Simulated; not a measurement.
# SnPt (P6_3/mmc): equation of state

Aim: energy against volume of SnPt in PBEsol, for its equilibrium volume and stiffness.

All numbers are computed with an electronic-structure code; they aren't measurements. Logs are shortened: lines on timing, memory, paths and dates and some standing lists are left out, and cuts for length are marked.

## Step 1: The structure

It takes space group P6_3/mmc (No. 194, hexagonal). The conventional cell has a = 4.101 Å, b = 4.101 Å, c = 5.441 Å, α = 90.00°, β = 90.00°, γ = 120.00°. Pt (site symmetry -3m) is surrounded by 2 Pt at 2.72 Å and 6 Sn at 2.73 Å. Around Sn (site symmetry -6m2) lie 6 Pt at 2.73 Å.

## Step 2: Single point, PBEsol, 18.63 Å³/atom (volume scaled by 0.94)

input.yaml

```yaml
crystal:
  lattice:
    - [4.0176744663, 0.0, 0.0]
    - [-2.0088372331, 3.479408152, 0.0]
    - [0.0, 0.0, 5.3294382245]
  atoms:
    - { symbol: Pt, position: [0.0, 0.0, 0.5] }
    - { symbol: Pt, position: [0.0, 0.0, 0.0] }
    - { symbol: Sn, position: [0.6666666667, 0.3333333333, 0.75] }
    - { symbol: Sn, position: [0.3333333333, 0.6666666667, 0.25] }
hamiltonian:
  xc: pbesol
  pseudopotentials: { kind: paw }
kpoints:
  mp_grid: { grid: [8, 8, 5] }
scf:
  occupations: { method: fermi_dirac, width: 0.05 }
output:
  forces: true
  stress: true
  eigenvalues: true
```

Potentials or basis: built-in PAW.

Started as:

```
dft run input.yaml --threads 2 --pin off --max-ram 5632MiB --backend cpu --events-out ev --progress --plain --runs-dir out
```

The program printed:

```text
Warning: RAYON_NUM_THREADS=2 ignored (pool sized by the plan → 2); use --threads N
Engine: dft, aarch64-unknown-linux-gnu
Pseudopotentials: kind: paw
Pseudopotential: Pt, paw, valence charge 18, recommended cutoff 420 eV (normal), Pt.paw
Pseudopotential: Sn, paw, valence charge 14, recommended cutoff 420 eV (normal), Sn.paw
Functional definition: PBEsol
  exchange = pbesol_x
  correlation = pbesol_c
Crystal: 4 atoms, lattice volume = 74.501 Å³
Basis set: ecut = 420 eV, 1421 PW (Γ), exchange–correlation on 54×54×72 points (8 copies of the dense FFT grid, shifted against one another)
Bands: 39, of which v1, the nominal top of the filled ones, is band 32 counted from 1 (31 counted from 0)
Symmetry: 24 space group operations
Space group: P63/mmc (ITA 194), of the structure as read, at distance tolerance 4.2e-5 Å
k-points: 30 of 320
Non-local potential: Pt, projectors of the file, l = 0: 3, l = 1: 2, l = 2: 2, l = 3: 1
Non-local potential: Sn, projectors of the file, l = 0: 2, l = 1: 2, l = 2: 2, l = 3: 2
PAW form: soft (Blöchl's): semilocal exchange-correlation on the pseudo side does not see the compensation charge
PAW frozen core: Pt, regenerated for the run's functional, and the local potential with it (the file was generated under x = pbe(κ = 0.804, μ = 0.2195149727645171), c = pbe(β = 0.06672455060314922))
PAW frozen core: Sn, regenerated for the run's functional, and the local potential with it (the file was generated under x = pbe(κ = 0.804, μ = 0.2195149727645171), c = pbe(β = 0.06672455060314922))
PAW one-centre angular grid: Pt, 590 points (default); XC on 64 Gauss nodes
PAW one-centre angular grid: Sn, 590 points (default); XC on 64 Gauss nodes
Initial density: superposition of atomic densities (neutral atoms: chi_scale 0, normalization atom), corrected by the library's trained network
Initial wavefunctions: pseudopotential atomic-orbital guess
Functional: x = pbesol(κ = 0.804, μ = 0.12345679012345678), c = pbesol(β = 0.046)
SCF iter   1: F=—  HF=-36669.353310 eV  |F-HF|=—  |Δ(HF+E_count)|=         —  Δρ=5.02e-3  dr2=1.26e-2  ethr=1.77e-3  ⟨swp⟩=6.8  Hψ=4786  notcnv=0  defer=2
preconditioner: auto → Resta (q_TF=auto, 2.660 Å⁻¹)  ε∞=4.4  [insulator: Δε(μ)=0.252 eV  Ē_g=16.188 eV  σ=0.050 eV  W_gap=0.73  n_scr=22 (ndim 8)  ℏωp=29.8 eV  f_vac=0.007  D(μ)=0.77/eV (n_scr^D=2)  ε∞_Penn≈4.4]
SCF iter   2: F=—  HF=-36669.349700 eV  |F-HF|=—  |Δ(HF+E_count)|=   3.61e-3  Δρ=2.26e-3  dr2=2.28e-3  ethr=1.97e-5  ⟨swp⟩=2.2  Hψ=2143  notcnv=0  defer=28
SCF iter   3: F=—  HF=-36669.349154 eV  |F-HF|=—  |Δ(HF+E_count)|=   5.46e-4  Δρ=4.40e-4  dr2=8.53e-5  ethr=3.56e-6  ⟨swp⟩=2.9  Hψ=1983  notcnv=0  defer=6
automatic band count: iteration 3 solves 38 bands in place of 39: the levels show a gap, and the empty bands left out lie too high to hold charge; the band table lists the bands solved (type scf.n_extra_bands for more)
SCF iter   4: F=—  HF=-36669.349129 eV  |F-HF|=—  |Δ(HF+E_count)|=   2.47e-5  Δρ=4.79e-5  dr2=2.23e-6  ethr=1.33e-7  ⟨swp⟩=2.4  Hψ=1755  notcnv=0  defer=6
SCF iter   5: F=—  HF=-36669.349129 eV  |F-HF|=—  |Δ(HF+E_count)|=   4.27e-8  Δρ=1.51e-5  dr2=1.72e-7  ethr=3.49e-9  ⟨swp⟩=2.2  Hψ=1521  notcnv=0  defer=6
SCF iter   6: F=-36669.349129 eV  HF=-36669.349129 eV  |F-HF|=3.38e-9  |Δ(HF+E_count)|=   2.97e-8  Δρ=3.10e-6  dr2=8.56e-9  ethr=1.56e-10  ⟨swp⟩=5.9  Hψ=3950  notcnv=0
SCF 1 converged in 6 iterations: F = -36669.349129 eV  dr2 = 8.56e-9
SCF converged after 6 iterations
Free energy (F): -36669.349129 eV
Harris-Foulkes:  -36669.349129 eV  (|F-HF|=3.38e-9)
Internal energy: -36669.342435 eV  (E = F + TS)
E sigma→0 (E₀):  -36669.345782 eV
Entropy (-TS):   -0.006695 eV (-1.674 meV/atom)
Fermi energy:    17.746921 eV
--- Per-component energies (eV) ---
  E_band       = -460.427947
  E_kinetic    = 1665.515705
  E_local      = -5208.219087  (includes V_loc(G=0)·N_el)
  E_nonlocal   = 346.366860
  E_hartree    = 2423.390010
  E_xc         = -1283.732431
  E_vxc        = -805.366068  (∫ρ·V_xc dr)
  E_paw        = -26771.527203  (= ΣΔE_a)
  E_vpaw       = -1305.508096  (= ΣTr[D̂ρ^β])
  E_aug_tail   = 0.000392  (compensation charges beyond the density's cutoff)
  E_ewald      = -7842.280322
  E_core_change = 1.143642  (= ΣΔE_core)
  E_smearing   = -0.006695  (= −TS)
  E_closure    = 0.000000  (closes the sum)
  Σ components = -36669.349129   (vs F -36669.349129, Δ=0.00e0)
--- Forces (eV/Å), atoms counted from 1 ---
  atom   1  Pt     0.00000000    -0.00000000    -0.00000000
  atom   2  Pt     0.00000000    -0.00000000     0.00000000
  atom   3  Sn    -0.00000000     0.00000000    -0.00000000
  atom   4  Sn     0.00000000    -0.00000000     0.00000000
  max |Σ_I F_I| component: 4.63e-18 eV/Å
--- Stress (GPa, compression-positive) ---
       12.675102       0.000000       0.000000
       -0.000000      12.675102       0.000000
        0.000000       0.000000      13.650692
  P = ⅓ Tr σ = 13.0003 GPa (130.003 kbar)
--- Band table (eV; the first three rows and the last of 30) ---
  k-point 0: bands = ["-81.2197", "-81.1994", "-35.7280", "-35.4207", "-35.4207", "-35.3817", "-35.3817", "-35.3350", "-3.8938", "-3.8938", "-3.8360", "-3.8360", "-3.8139", "-3.8074", "-3.8074", "-3.7913", "-3.7654", "-3.7654", "5.6602", "11.0228", "11.0828", "11.4681", "11.8667", "11.8667", "13.1284", "13.1284", "14.1955", "14.1955", "15.6281", "15.6281", "19.1352", "19.5534", "19.5534", "21.5213", "22.7394", "23.4004", "23.4004", "24.3127"]
  k-point 1: bands = ["-81.2178", "-81.2013", "-35.6912", "-35.4170", "-35.4170", "-35.3855", "-35.3855", "-35.3733", "-3.8844", "-3.8844", "-3.8365", "-3.8365", "-3.8112", "-3.8075", "-3.8075", "-3.7929", "-3.7747", "-3.7747", "5.9120", "9.3037", "11.7851", "12.0561", "12.0561", "12.7397", "13.2761", "13.2761", "13.9498", "13.9498", "15.1629", "15.1629", "18.4817", "20.1882", "20.1882", "21.6543", "22.0871", "23.2282", "23.2282", "24.6250"]
  k-point 2: bands = ["-81.2127", "-81.2064", "-35.5942", "-35.4728", "-35.4073", "-35.4073", "-35.3952", "-35.3952", "-3.8615", "-3.8615", "-3.8419", "-3.8419", "-3.8058", "-3.8058", "-3.8047", "-3.7977", "-3.7947", "-3.7947", "6.6435", "7.7977", "12.5863", "12.5863", "12.6239", "13.3151", "13.3151", "13.3867", "13.7013", "13.7013", "14.3609", "14.3609", "18.3260", "19.7987", "21.4502", "21.4502", "22.5953", "22.5953", "23.2006", "24.5881"]
  k-point 29: bands = ["-81.2126", "-81.2064", "-35.5936", "-35.4725", "-35.4102", "-35.4092", "-35.3979", "-35.3971", "-3.8650", "-3.8521", "-3.8517", "-3.8216", "-3.8108", "-3.8067", "-3.7954", "-3.7930", "-3.7591", "-3.7585", "9.1385", "9.1963", "11.3393", "11.8999", "12.1696", "12.8928", "13.2969", "13.5447", "13.8038", "14.1888", "14.2553", "14.4789", "15.6765", "16.1145", "16.6538", "17.4508", "23.2855", "23.5803", "25.0850", "25.2405"]
```

Wall time 2 s (2 threads of Arm Neoverse V2, shared host); peak memory 0.38 GiB.

Results:

- Free energy: -36669.3491 eV
- Pressure: 13.0 GPa
- Band gap on the k mesh: none (metal or under the smearing width)

Caveat: the PAW data sets come from PBE, with cores solved anew for the run's functional, which leaves a small shift of forces and pressure.

## Step 3: Single point, PBEsol, 19.02 Å³/atom (volume scaled by 0.96)

input.yaml, as its differences from that of step 2:

```diff
@@ -2,5 +2,5 @@
   lattice:
-    - [4.0176744663, 0.0, 0.0]
-    - [-2.0088372331, 3.479408152, 0.0]
-    - [0.0, 0.0, 5.3294382245]
+    - [4.0459688807, 0.0, 0.0]
+    - [-2.0229844403, 3.5039118336, 0.0]
+    - [0.0, 0.0, 5.3669707162]
   atoms:
```

Potentials or basis: built-in PAW.

Started as:

```
dft run input.yaml --threads 2 --pin off --max-ram 5632MiB --backend cpu --events-out ev --progress --plain --runs-dir out
```

Wall time 2 s (2 threads of Arm Neoverse V2, shared host); peak memory 0.38 GiB.

The run converged. Its results:

| Property | Result |
| --- | --- |
| Free energy | -36669.4562 eV |
| Pressure | 8.7 GPa |
| Band gap on the k mesh | none (metal or under the smearing width) |

Caveat: the PAW data sets come from PBE, with cores solved anew for the run's functional, which leaves a small shift of forces and pressure.

## Step 4: Single point, PBEsol, 19.42 Å³/atom (volume scaled by 0.98)

input.yaml, as its differences from that of step 3:

```diff
@@ -2,5 +2,5 @@
   lattice:
-    - [4.0459688807, 0.0, 0.0]
-    - [-2.0229844403, 3.5039118336, 0.0]
-    - [0.0, 0.0, 5.3669707162]
+    - [4.0738729961, 0.0, 0.0]
+    - [-2.036936498, 3.5280775064, 0.0]
+    - [0.0, 0.0, 5.403985477]
   atoms:
@@ -21 +21,5 @@
   eigenvalues: true
+  write_density: true
+  write_potential: true
+  elf: true
+  volumetric_format: npy
```

Started as:

```
dft run input.yaml --threads 2 --pin off --max-ram 5632MiB --backend cpu --events-out ev --progress --plain --runs-dir out
```

Run time: 3.2 s. Hardware: 2 threads of Arm Neoverse V2, shared host; peak memory 0.39 GiB.

The run converged. Its results:

```
Free energy            : -36669.5233 eV
Pressure               : 4.9 GPa
Band gap on the k mesh : none (metal or under the smearing width)
```

Caveat: the PAW data sets come from PBE, with cores solved anew for the run's functional, which leaves a small shift of forces and pressure.

## Step 5: Single point, PBEsol, 19.81 Å³/atom

input.yaml, as its differences from that of step 4:

```diff
@@ -2,5 +2,5 @@
   lattice:
-    - [4.0738729961, 0.0, 0.0]
-    - [-2.036936498, 3.5280775064, 0.0]
-    - [0.0, 0.0, 5.403985477]
+    - [4.1014, 0.0, 0.0]
+    - [-2.0507, 3.5519165911, 0.0]
+    - [0.0, 0.0, 5.4405]
   atoms:
@@ -21,5 +21 @@
   eigenvalues: true
-  write_density: true
-  write_potential: true
-  elf: true
-  volumetric_format: npy
```

Started as:

```
dft run input.yaml --threads 2 --pin off --max-ram 5632MiB --backend cpu --events-out ev --progress --plain --runs-dir out
```

It took 2.4 s on 2 threads of Arm Neoverse V2, shared host; peak memory 0.38 GiB.

Results (log left out):

```
Free energy            : -36669.5551 eV
Pressure               : 1.6 GPa
Band gap on the k mesh : none (metal or under the smearing width)
```

Caveat: the PAW data sets come from PBE, with cores solved anew for the run's functional, which leaves a small shift of forces and pressure.

## Step 6: Single point, PBEsol, 20.21 Å³/atom (volume scaled by 1.02)

input.yaml, as its differences from that of step 5:

```diff
@@ -2,5 +2,5 @@
   lattice:
-    - [4.1014, 0.0, 0.0]
-    - [-2.0507, 3.5519165911, 0.0]
-    - [0.0, 0.0, 5.4405]
+    - [4.128562381, 0.0, 0.0]
+    - [-2.0642811905, 3.5754399031, 0.0]
+    - [0.0, 0.0, 5.4765308514]
   atoms:
@@ -21 +21,5 @@
   eigenvalues: true
+  write_density: true
+  write_potential: true
+  elf: true
+  volumetric_format: npy
```

Potentials or basis: built-in PAW.

Started as:

```
dft run input.yaml --threads 2 --pin off --max-ram 5632MiB --backend cpu --events-out ev --progress --plain --runs-dir out
```

Run time: 3 s. Hardware: 2 threads of Arm Neoverse V2, shared host; peak memory 0.39 GiB.

Results (log left out):

```yaml
Free_energy: -36669.5557 eV
Pressure: -1.4 GPa
Band_gap_on_the_k_mesh: none (metal or under the smearing width)
```

Caveat: the PAW data sets come from PBE, with cores solved anew for the run's functional, which leaves a small shift of forces and pressure.

## Step 7: Single point, PBEsol, 20.61 Å³/atom (volume scaled by 1.04)

input.yaml, as its differences from that of step 6:

```diff
@@ -2,5 +2,5 @@
   lattice:
-    - [4.128562381, 0.0, 0.0]
-    - [-2.0642811905, 3.5754399031, 0.0]
-    - [0.0, 0.0, 5.4765308514]
+    - [4.1553719788, 0.0, 0.0]
+    - [-2.0776859894, 3.5986576959, 0.0]
+    - [0.0, 0.0, 5.5120937365]
   atoms:
@@ -21,5 +21 @@
   eigenvalues: true
-  write_density: true
-  write_potential: true
-  elf: true
-  volumetric_format: npy
```

Potentials or basis: built-in PAW.

Started as:

```
dft run input.yaml --threads 2 --pin off --max-ram 5632MiB --backend cpu --events-out ev --progress --plain --runs-dir out
```

The program printed:

```text
Warning: RAYON_NUM_THREADS=2 ignored (pool sized by the plan → 2); use --threads N
[... 7 set-up lines as earlier in the session ...]
Crystal: 4 atoms, lattice volume = 82.427 Å³
Basis set: ecut = 420 eV, 1585 PW (Γ), exchange–correlation on 60×60×80 points (8 copies of the dense FFT grid, shifted against one another)
Bands: 39, of which v1, the nominal top of the filled ones, is band 32 counted from 1 (31 counted from 0)
[... 1 set-up line as earlier in the session ...]
Space group: P63/mmc (ITA 194), of the structure as read, at distance tolerance 4.4e-5 Å
k-points: 30 of 320
[... 10 set-up lines as earlier in the session ...]
SCF iter   1: F=—  HF=-36669.535301 eV  |F-HF|=—  |Δ(HF+E_count)|=         —  Δρ=5.41e-3  dr2=2.43e-2  ethr=1.77e-3  ⟨swp⟩=6.7  Hψ=4774  notcnv=0
preconditioner: auto → LDOS  [insulator: Δε(μ)=0.151 eV  Ē_g=15.498 eV  σ=0.050 eV  W_gap=0.59  n_scr=22 (ndim 8)  ℏωp=28.3 eV  f_vac=0.013  D(μ)=0.97/eV (n_scr^D=2)  ε∞_Penn≈4.3  β→1.0]
SCF iter   2: F=—  HF=-36669.535393 eV  |F-HF|=—  |Δ(HF+E_count)|=   9.21e-5  Δρ=4.89e-3  dr2=2.44e-2  ethr=3.80e-5  ⟨swp⟩=2.2  Hψ=2443  notcnv=0  defer=44
SCF iter   3: F=—  HF=-36669.528878 eV  |F-HF|=—  |Δ(HF+E_count)|=   6.51e-3  Δρ=4.48e-4  dr2=1.28e-4  ethr=3.80e-5  ⟨swp⟩=3.0  Hψ=2186  notcnv=0  defer=44
SCF iter   4: F=—  HF=-36669.528861 eV  |F-HF|=—  |Δ(HF+E_count)|=   1.70e-5  Δρ=9.14e-5  dr2=3.56e-6  ethr=1.99e-7  ⟨swp⟩=2.0  Hψ=1495  notcnv=0  defer=14
automatic band count: iteration 4 solves 38 bands in place of 39: the levels show a gap, and the empty bands left out lie too high to hold charge; the band table lists the bands solved (type scf.n_extra_bands for more)
SCF iter   5: F=—  HF=-36669.528870 eV  |F-HF|=—  |Δ(HF+E_count)|=   9.24e-6  Δρ=1.52e-5  dr2=9.04e-8  ethr=5.56e-9  ⟨swp⟩=2.0  Hψ=1833  notcnv=0  defer=14
SCF iter   6: F=-36669.528870 eV  HF=-36669.528870 eV  |F-HF|=1.95e-9  |Δ(HF+E_count)|=   3.60e-8  Δρ=3.27e-6  dr2=3.98e-9  ethr=1.41e-10  ⟨swp⟩=4.4  Hψ=4774  notcnv=0
SCF 1 converged in 6 iterations: F = -36669.528870 eV  dr2 = 3.98e-9
SCF converged after 6 iterations
Free energy (F): -36669.528870 eV
Harris-Foulkes:  -36669.528870 eV  (|F-HF|=1.95e-9)
Internal energy: -36669.520326 eV  (E = F + TS)
E sigma→0 (E₀):  -36669.524598 eV
Entropy (-TS):   -0.008545 eV (-2.136 meV/atom)
Fermi energy:    15.507692 eV
--- Per-component energies (eV) ---
  E_band       = -581.931380
  E_kinetic    = 1654.034122
  E_local      = -5598.891225  (includes V_loc(G=0)·N_el)
  E_nonlocal   = 345.952141
  E_hartree    = 2559.400786
  E_xc         = -1278.971979
  E_vxc        = -798.996820  (∫ρ·V_xc dr)
  E_paw        = -26769.779296  (= ΣΔE_a)
  E_vpaw       = -1302.831476  (= ΣTr[D̂ρ^β])
  E_aug_tail   = 0.000369  (compensation charges beyond the density's cutoff)
  E_ewald      = -7582.408884
  E_core_change = 1.143642  (= ΣΔE_core)
  E_smearing   = -0.008545  (= −TS)
  E_closure    = -0.000000  (closes the sum)
  Σ components = -36669.528870   (vs F -36669.528870, Δ=0.00e0)
--- Forces (eV/Å), atoms counted from 1 ---
  atom   1  Pt    -0.00000000     0.00000000    -0.00000000
  atom   2  Pt    -0.00000000     0.00000000     0.00000000
  atom   3  Sn    -0.00000000     0.00000000     0.00000000
  atom   4  Sn     0.00000000    -0.00000000     0.00000000
  max |Σ_I F_I| component: 9.47e-30 eV/Å
--- Stress (GPa, compression-positive) ---
       -3.404524       0.000000       0.000000
       -0.000000      -3.404524       0.000000
        0.000000       0.000000      -5.182469
  P = ⅓ Tr σ = -3.9972 GPa (-39.972 kbar)
--- Band table (eV; the first three rows and the last of 30) ---
  k-point 0: bands = ["-83.1257", "-83.1133", "-37.5454", "-37.2951", "-37.2951", "-37.2743", "-37.2692", "-37.2692", "-5.9717", "-5.9717", "-5.9219", "-5.9219", "-5.9209", "-5.9067", "-5.9067", "-5.9055", "-5.8865", "-5.8865", "4.3444", "9.0813", "9.5067", "10.0027", "10.3241", "10.3241", "11.4874", "11.4874", "12.3608", "12.3608", "13.6021", "13.6021", "16.6090", "17.2202", "17.2202", "19.2161", "20.1538", "20.6078", "20.6078", "20.9486"]
  k-point 1: bands = ["-83.1245", "-83.1145", "-37.5199", "-37.3006", "-37.2926", "-37.2926", "-37.2717", "-37.2717", "-5.9656", "-5.9656", "-5.9241", "-5.9241", "-5.9192", "-5.9067", "-5.9062", "-5.9062", "-5.8911", "-5.8911", "4.5715", "7.6629", "10.2812", "10.4895", "10.4895", "10.9051", "11.6144", "11.6144", "12.1472", "12.1472", "13.2131", "13.2131", "16.0237", "17.7722", "17.7722", "18.9262", "19.7930", "20.4566", "20.4566", "21.5809"]
  k-point 2: bands = ["-83.1214", "-83.1176", "-37.4527", "-37.3690", "-37.2862", "-37.2862", "-37.2782", "-37.2782", "-5.9501", "-5.9501", "-5.9334", "-5.9334", "-5.9148", "-5.9101", "-5.9044", "-5.9044", "-5.8995", "-5.8995", "5.2342", "6.2860", "10.9530", "10.9530", "11.0113", "11.5914", "11.5914", "11.6227", "11.9783", "11.9783", "12.5378", "12.5378", "15.8250", "17.1555", "18.8856", "18.8856", "19.8991", "19.8991", "20.9778", "22.0917"]
  k-point 29: bands = ["-83.1214", "-83.1176", "-37.4524", "-37.3688", "-37.2878", "-37.2873", "-37.2797", "-37.2793", "-5.9536", "-5.9456", "-5.9454", "-5.9191", "-5.9117", "-5.9042", "-5.8980", "-5.8968", "-5.8827", "-5.8823", "7.4852", "7.5189", "9.7436", "10.3846", "10.6113", "11.1676", "11.5845", "11.7586", "12.0249", "12.4009", "12.4610", "12.6098", "13.6213", "13.9827", "14.5323", "15.2257", "20.5056", "20.8923", "22.1694", "22.4996"]
```

Wall time 2.3 s (2 threads of Arm Neoverse V2, shared host); peak memory 0.39 GiB.

Results:

| Quantity | Value |
| --- | --- |
| Free energy | -36669.5289 eV |
| Pressure | -4.0 GPa |
| Band gap on the k mesh | none (metal or under the smearing width) |

Caveat: the PAW data sets come from PBE, with cores solved anew for the run's functional, which leaves a small shift of forces and pressure.

## Step 8: Single point, PBEsol, 21.00 Å³/atom (volume scaled by 1.06)

input.yaml, as its differences from that of step 7:

```diff
@@ -2,5 +2,5 @@
   lattice:
-    - [4.1553719788, 0.0, 0.0]
-    - [-2.0776859894, 3.5986576959, 0.0]
-    - [0.0, 0.0, 5.5120937365]
+    - [4.1818400299, 0.0, 0.0]
+    - [-2.0909200149, 3.6215797005, 0.0]
+    - [0.0, 0.0, 5.5472035604]
   atoms:
```

Started as:

```
dft run input.yaml --threads 2 --pin off --max-ram 5632MiB --backend cpu --events-out ev --progress --plain --runs-dir out
```

Wall time 2.4 s (2 threads of Arm Neoverse V2, shared host); peak memory 0.39 GiB.

Results (log left out):

- Free energy: -36669.4777 eV
- Pressure: -6.3 GPa
- Band gap on the k mesh: none (metal or under the smearing width)

Caveat: the PAW data sets come from PBE, with cores solved anew for the run's functional, which leaves a small shift of forces and pressure.

## Step 9: Equation of state, PBEsol

Potentials or basis: built-in PAW.

No new run: the results of the series are fitted here.

Results:

```
Equilibrium volume                        : 20.02 Å³/atom
Bulk modulus at fixed shape and positions : 149 GPa
Pressure derivative of the bulk modulus   : 5.3
```

Energy against volume, from the lowest point:
```
volume (Å³/atom)  energy (meV/atom)
          18.625              51.65
          19.022              24.89
          19.418               8.12
          19.814               0.16
          20.210               0.00
          20.607               6.72
          21.003              19.51
```

Caveat: the cell was scaled at fixed shape and fractional positions, which overstates the stiffness of a crystal with free parameters, most of all of layers and chains. Spin-orbit coupling is left out, which matters for the levels of Pt.
